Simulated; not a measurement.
The elements of this relaxed trial crystal are hidden behind letters.

```
lattice vectors (Å)
   2.8343    0.0000    0.0000
  -1.4172    2.4546    0.0000
   0.0000    0.0000    7.4036
fractional positions
X 0.3333 0.6667 0.7973
X 0.3333 0.6667 0.2027
X 0.0000 0.0000 0.5000
Z 0.6667 0.3333 0.0000
```

All numbers below come from an electronic-structure code, DFT PBE, scalar-relativistic, plane waves, PAW. Plane waves to 420 eV, a 12×12×6 mesh through Γ for the 4-atom cell and 0.10 eV Gaussian smearing; no spin polarisation.

```
Space group                                : P-6m2 (No. 187)
Conventional cell                          : a = 2.834 Å, c = 7.404 Å
Volume per atom                            : 12.88 Å³
Density                                    : 18.36 g/cm³
Formation energy                           : −0.09 eV/atom
Gap on the 12×12×6 mesh of the 4-atom cell : 0 eV (a metal)
```

Energies are uncorrected and count from the elements' standard states at the same level.

Question: X is a d-block element of period 6 and Z is a p-block element of period 2. Which elements are they?

Answer: X = Re, Z = B, so the formula is Re3B. Density times volume gives a mean mass of 18.36 × 12.88/1.6605 = 142.4 u per atom, and this set has 142.4 u. Among the elements that the hints allow, noble gases aside, only these give it. Re on a site of symmetry 3m has 3 B at 2.22 Å, 9 Re at 2.74–2.83 Å and 1 Re at 3.00 Å; Re on a site of symmetry -6m2 has 12 Re at 2.74–2.83 Å; B has 6 Re at 2.22 Å.

These runs have no spin–orbit coupling, which can matter for Re. A later test with randomly moved atoms came back to the same energy, though modes that don't fit the test's cell weren't probed. Another cell of the same search, in P-6m2, lies 61 meV/atom lower, so this cell isn't the stable form at this level. A cell as deposited in COD, relaxed alike (Cmcm), lies 60 meV/atom below the lowest cell that the search refined.

Wall time of the runs, where recorded: PBE single point (4 atoms), 5.1 s; PBE cell relaxation (4 runs, 4 to 8 atoms), 8.3 to 86 s each. They ran on one thread of Intel Xeon 6975P-C (Granite Rapids). Launch command: `dft run input.yaml --threads 1 --pin off --max-ram 2560MiB --backend cpu --events-out ev --progress --plain --runs-dir out`. The times give a sense of scale, and aren't a controlled comparison. The hosts were shared, and the program was a development build.
